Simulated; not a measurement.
## What DFT gives for KAgSe

```
Ag Se K
1.0
     4.53595    0.00000    0.00000
     0.00000    4.53595    0.00000
     0.00000    0.00000    7.61678
Ag Se K
2 2 2
Direct
  0.00000 0.00000 0.00000
  0.50000 0.50000 0.00000
  0.00000 0.50000 0.21580
  0.50000 0.00000 0.78420
  0.00000 0.50000 0.65790
  0.50000 0.00000 0.34210
```

Method: PBEsol, no spin polarisation; PAW, plane waves to 420 eV, 8×8×5 Γ-centred mesh, fermi-dirac occupations (width 0.1 eV), atoms fixed.

Question: Where is the largest force?

Answer: The largest is on Se3 (and as large on other atoms): 0.23 eV/Å, components (0.00, 0.00, -0.23). It makes 54° with the line to a nearest neighbour, Ag1 at 2.80 Å.

Question: Is there a gap, and of what kind?

Answer: The gap is 0.39 eV, direct at the points sampled. A semilocal functional usually gives too small a gap.

Question: How is the charge shared?

Answer: Bader charges in e: K +0.75, Ag +0.15, Se -0.90. In the mean K gives up most and Se takes most.

Question: What does the stress say?

Answer: The pressure is -1.7 GPa (compression positive), so with the atoms held at these fractions the cell would first shrink.

Question: What is the formation energy?

Answer: -0.64 eV an atom against the elements' usual phases (free molecules for gases, crystals otherwise, with no correction for O₂ or N₂), so it is bound against them; other compounds may still compete. Relaxing would lower it.

Question: Which orbitals make up the band edges?

Answer: Within 0.7 eV of the edges, the states project mainly on Se p (73 %) and Ag d (23 %) below the gap and on K s (36 %), Se p (26 %) and Se s (17 %) above it.

Question: Describe some of the short contacts.

Answer: Ag–Se at 2.80 Å: least valence density 0.27 e/Å³ and ELF 0.20 there. Ag–Ag at 3.21 Å: least valence density 0.12 e/Å³ and ELF 0.11 there. K–Se at 3.35 Å: least valence density 0.08 e/Å³ and ELF 0.05 there, a closed-shell (ionic or weak) contact. Both are smooth PAW fields, read partly inside the augmentation spheres.

Origin: a database entry at a rescaled volume.

Run time: the run behind this (6 atoms in its input) needed 55 s of wall time on one thread (processor not recorded). The program was a development build.
